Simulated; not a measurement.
Runs of the program on LaS. Symmetry: Fm-3m, No. 225, cubic system. The conventional cell has a = 5.854 Å, b = 5.854 Å, c = 5.854 Å, α = 90.00°, β = 90.00°, γ = 90.00°. Around La (site symmetry m-3m) lie 6 S at 2.93 Å. S (site symmetry m-3m) has 6 La at 2.93 Å as nearest neighbours.

```csv
task,level,potentials or basis,spin,cell,k mesh,cutoff (eV),pressure (GPa),relaxed volume (Å³/atom)
band structure,PBEsol,"all-electron LAPW, relativistic spinors","SOC, no magnetisation",as given,6 × 6 × 6,169,-2.2,-
relaxation of cell and atoms,RPBE+D3(BJ),"all-electron LAPW, scalar-relativistic",off,relaxed,8 × 8 × 8,-,0.0,(a)
band structure,LDA,"all-electron LAPW, scalar-relativistic",off,as given,8 × 8 × 8,167,-3.7,-
relaxation of cell and atoms,RPBE+D4,"all-electron LAPW, scalar-relativistic",off,relaxed,8 × 8 × 8,-,0.0,24.74
```

Alike in all rows: smearing fermi-dirac 0.05 eV; basis error allowed 0.001 eV/atom.

Task: Estimate the missing entries.

Result: (a) 20.33.

Caveats: the k mesh is thin for a metal, which can move the energy by tens of meV per atom (some runs); the volume moved by over 15 % (some runs); the volume moved by -19 % from the deposited cell, more than functionals usually miss (some runs).

Runs at the PBE level aren't shown here.

Wall times with 2 atoms in the input: LDA band structure, 4.9 s; RPBE+D4 cell relaxation, 9.9 s; RPBE+D3(BJ) cell relaxation, 13 s; PBEsol band structure with spin-orbit coupling, 37 s. They ran on 2 threads of Arm Neoverse V1. Each time covers all that its run computed. The hosts were shared with other jobs. The program was a development build.
